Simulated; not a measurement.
Crystal: Sr3SnO.

```
Sn Sr O
1.0
     5.12000    0.00000    0.00000
     0.00000    5.12000    0.00000
     0.00000    0.00000    5.12000
Sn Sr O
1 3 1
Direct
  0.00000 0.00000 0.00000
  0.50000 0.50000 0.00000
  0.50000 0.00000 0.50000
  0.00000 0.50000 0.50000
  0.50000 0.50000 0.50000
```

Base run:

```yaml
Program: an electronic-structure code
Functional: LDA
Potentials_or_basis: built-in PAW
Cutoff: "420 eV (not typed: the program's choice for these potentials)"
k_mesh: 4 × 4 × 4
Occupations: fermi-dirac, width 0.05 eV
Spin: spin-orbit coupling, no magnetisation
```

Its results: pressure -2.8 GPa.

Task: The run is repeated on the same cell with these changes: functional from LDA to r2SCAN; cutoff from 420 eV (not typed: the program's choice for these potentials) to 500 eV (not typed: the program's choice for these potentials). What comes out?

Result: Pressure 0.7 GPa.

Caveats: the PAW data sets come from PBE, with cores solved anew for the run's functional, which leaves a small shift of forces and pressure.

Time and hardware: of two timed runs behind this (inputs of 5 atoms), the shorter took 2.5 min of wall time and the longer 4.6 min, on 2 threads of Intel Xeon at 2.5 GHz (Skylake/Cascade Lake). The hosts were shared, and the program was a development build.
